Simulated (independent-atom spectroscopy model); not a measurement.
## Simulated characterisation of PrO

Density 7.956 g/cm³ (from a DFT-relaxed cell); formula mass 157 g/mol; mass fractions Pr 89.8 %, O 10.2 %.

**Photoelectron survey.** Peak areas are calculated for a homogeneous solid (computed cross sections, dipole angular factors, TPP-2M paths, tabulated binding energies of the elements, no chemical shifts). The TPP-2M gap parameter is set to 0, which shortens the paths if the solid is an insulator. Listed are full shells bound by more than 14 eV, with kinetic energy above 150 eV and area above 1 % of the strongest (a doublet is listed only if both partners pass the cuts on binding and kinetic energy, and then whole if its stronger partner passes 1 %); Auger lines and the 2s levels of N, O and F are left out, and shallow levels are bands in real solids.

Conditions: photon energy 1253.6 eV, 54.7° between source and analyser.

Peaks as binding energy (eV) (assignment, relative intensity): 22.3 (Pr 5p, 4.7), 37.4 (Pr 5s, 1.6), 115.1 (Pr 4d, 52.8), 217.6 (Pr 4p3/2, 18.9), 236.3 (Pr 4p1/2, 8.7), 304.5 (Pr 4s, 7.2), 532.0 (O 1s, 15.8), 928.8 (Pr 3d5/2, 100.0), 948.3 (Pr 3d3/2, 66.0).

**X-ray optical constants.** Calculated from Henke scattering factors for independent atoms, n = 1 − δ + iβ; rough below about 100 eV and near edges. The attenuation length counts photoabsorption alone, and no critical angle is given where β exceeds 0.3 δ.

| hν (eV) | δ | β | attenuation length (μm) | critical angle (°) |
| --- | --- | --- | --- | --- |
| 221 | 1.456e-02 | 2.520e-03 | 0.177 | 9.78 |
| 272 | 8.785e-03 | 2.050e-03 | 0.177 | 7.59 |
| 277 | 8.434e-03 | 2.021e-03 | 0.176 | 7.44 |
| 1110 | 7.208e-04 | 5.395e-04 | 0.165 | – |
| 1740 | 4.041e-04 | 1.619e-04 | 0.350 | – |
| 2293.2 | 2.480e-04 | 6.339e-05 | 0.679 | 1.28 |
| 4610 | 6.054e-05 | 5.556e-06 | 3.85 | 0.630 |
| 5414.7 | 4.231e-05 | 3.154e-06 | 5.78 | 0.527 |
| 6930.3 | 2.636e-05 | 5.774e-06 | 2.47 | 0.416 |

The total electron density is 2.05 per Å³.

**Photon attenuation.** Computed as the mass-weighted sum of elemental attenuation coefficients from the Elam tables.

```
hν (keV)  μ/ρ (cm²/g)  half-value layer (mm)  photo (%)  coherent (%)  incoherent (%)
    2.63         1321               0.000660       99.5           0.5             0.0
       5        267.5                0.00326       98.1           1.9             0.0
     7.3        446.7                0.00195       99.1           0.9             0.0
    8.46        307.6                0.00283       98.9           1.1             0.0
   17.48        45.44                 0.0192       96.3           3.5             0.2
      20        31.76                 0.0274       95.4           4.3             0.3
      50        14.38                 0.0606       96.7           2.5             0.8
   122.1        1.398                  0.623       86.3           5.8             7.9
     200       0.4335                   2.01       69.4           7.7            22.9
     300       0.2019                   4.32       48.5           7.7            43.7
```
